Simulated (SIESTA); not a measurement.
Crystal: SiO2.

```
Si O
1.0
     5.06109    0.00000    0.00000
    -2.53054    4.38303    0.00000
     0.00000    0.00000    5.54050
Si O
3 6
Direct
  0.50000 0.00000 0.00000
  0.50000 0.50000 0.33333
  0.00000 0.50000 0.66667
  0.41726 0.20863 0.16667
  0.20863 0.41726 0.50000
  0.79137 0.20863 0.83333
  0.58274 0.79137 0.16667
  0.79137 0.58274 0.50000
  0.20863 0.79137 0.83333
```

The cell comes from a database or a generator and needn't be the stable form of this composition.

| Quantity | Value |
| --- | --- |
| Program | SIESTA 5.4.2 |
| Task | relaxation of cell and atoms |
| Functional | PBE |
| Potentials or basis | SG15 1.2 (PBE files) or PseudoDojo by element |
| Basis | DZP (energy shift 0.003 Ry) |
| Grid cutoff | 800 Ry |
| Energy shift | 0.003 Ry |
| k mesh | 5 × 5 × 4 |
| Occupations | fermi-dirac, width 0.05 eV |
| Spin | no spin polarisation |

At the start: pressure 9.8 GPa; volume 13.66 Å³/atom.

Problem. Where does the relaxation end?

Solution. Over 8 steps the energy falls by 26.4 meV/atom and the volume is 14.25 Å³/atom (+4.3 %); space group P6_222 (No. 180, to 0.05 Å).

Step by step:
| step | energy change (eV) | largest force (eV/Å) | pressure (GPa) | volume (Å³) |
| --- | --- | --- | --- | --- |
| 1 | 0.0000 | 0.6910 | 9.83 | 122.90 |
| 2 | -0.0654 | 0.5665 | 8.48 | 123.40 |
| 3 | -0.2204 | 0.1071 | 1.51 | 126.10 |
| 4 | -0.2220 | 0.0853 | 1.59 | 126.14 |
| 5 | -0.2325 | 0.0267 | 1.34 | 126.99 |
| 6 | -0.2362 | 0.0376 | 0.63 | 127.76 |
| 7 | -0.2372 | 0.0148 | 0.10 | 128.19 |
| 8 | -0.2373 | 0.0020 | 0.00 | 128.22 |

Final structure:
```
Si O
1.0
     5.13192    0.00008    0.00000
    -2.56590    4.44441    0.00000
     0.00000    0.00000    5.62146
Si O
3 6
Direct
  0.50000 0.00000 0.00000
  0.50000 0.50000 0.33333
  0.00000 0.50000 0.66667
  0.40825 0.20413 0.16667
  0.20413 0.40825 0.50000
  0.79587 0.20413 0.83333
  0.59175 0.79587 0.16667
  0.79587 0.59175 0.50000
  0.20413 0.79587 0.83333
```

Caveat: the basis of atomic orbitals isn't converged, which shifts pressures, moduli and gaps.

Cost: the PBE cell relaxation behind this (9 atoms in its input) took 6.6 min (wall time) on one thread of Intel Xeon 6975P-C (Granite Rapids). The host was shared with other jobs.
